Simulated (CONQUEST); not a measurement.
Crystal: MoP.

```
Mo P
1.0
     3.19100    0.00000    0.00000
     0.00000    3.22300    0.00000
     0.00000    0.00000    5.58240
Mo P
2 2
Direct
  0.00000 0.00000 0.00000
  0.00000 0.50000 0.50000
  0.50000 0.00000 0.33333
  0.50000 0.50000 0.83333
```

Base run:

- Program: CONQUEST 1.3
- Functional: PBE
- Potentials or basis: PseudoDojo NC PBE, SZ, grid cutoff 120 Ha
- k mesh: 8 × 8 × 5
- Occupations: fermi-dirac, width 0.05 eV
- Spin: no spin polarisation

Its results: band gap on the k mesh none (metal or under the smearing width); pressure 27.4 GPa; largest force 0.020 eV/Å.

The run is repeated on the same cell with these changes: potentials or basis from PseudoDojo NC PBE, SZ, grid cutoff 120 Ha to PseudoDojo NC PBE, DZP, grid cutoff 120 Ha. What comes out?

Band gap on the k mesh none (metal or under the smearing width); pressure 6.0 GPa; largest force 0.019 eV/Å.

Caveats: the basis of atomic orbitals isn't converged, which shifts pressures, moduli and gaps; the atomic basis is small (some runs); so large a pressure means that the cell lies far from this level's equilibrium, or that cutoff or potentials fall short (some runs).

Timing: of two timed runs behind this (PBE single point), the shorter took 24 s of wall time and the longer 1.7 min, on one thread of Intel Xeon Platinum 8488C (Sapphire Rapids). Launch command: `OMP_NUM_THREADS=1 Conquest`. The hosts were shared, so the times are rough.
